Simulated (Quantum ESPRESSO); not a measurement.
TbSb under changes of volume

One of the cells (29.361 Å³/atom); the others are scaled copies at fixed shape and fractional positions:

```
CELL_PARAMETERS angstrom
0.00000 3.08500 3.08500
3.08500 0.00000 3.08500
3.08500 3.08500 0.00000
ATOMIC_POSITIONS crystal
Tb 0.50000 0.50000 0.50000
Sb 0.00000 0.00000 0.00000
```

| Item | Value |
| --- | --- |
| Program | Quantum ESPRESSO 7.5 |
| Functional | PBEsol |
| Potentials or basis | SSSP 1.3 efficiency PBE |
| Cutoff | 748 eV |
| Density cutoff | 5987 eV |
| k mesh | 8 × 8 × 8 |
| Occupations | fermi-dirac, width 0.05 eV |
| Spin | collinear spin, ferromagnetic start |
| Starting moments | [6.0, 0.0] μB |

```tsv
volume (Å³/atom)	energy over the lowest point (meV/atom)	pressure (GPa)
27.599	?	?
28.186	1.12	1.0
28.773	0.00	-0.2
29.361	3.11	-1.2
29.948	9.99	-2.3
30.535	20.28	-3.2
31.122	33.61	-4.0
```

What does the run at 27.599 Å³/atom give?

Energy over the lowest point 6.94 meV/atom; pressure 2.4 GPa.

Worked out: A Birch-Murnaghan fit of order 3 (a polynomial in V^(-2/3)) to the other rows has its minimum at 28.63 Å³/atom with B0 = V·E''(V) = 58 GPa and B' = 4.3. It gives 6.94 meV/atom at 27.599 Å³/atom, against the run's 6.94, and -dE/dV = 2.3 GPa, against 2.4.

Energies are extrapolated to zero smearing.

Caveats: the potentials were made for another functional, which shifts forces and pressure; the magnetic or orbital state may not be the lowest; without U or exact exchange the f levels are misplaced, which can close gaps and shift moments and volumes.

Run times: 7 timed runs behind this (PBEsol single point; inputs of 2 atoms) took 2.2 to 2.6 min of wall time each (median 2.2 min), on 2 MPI ranks of Arm Neoverse V2. Launch command: `OMP_NUM_THREADS=1 mpirun -n 2 pw.x -nk 2 -in pw.in > pw.out`. The hosts were shared with other jobs.
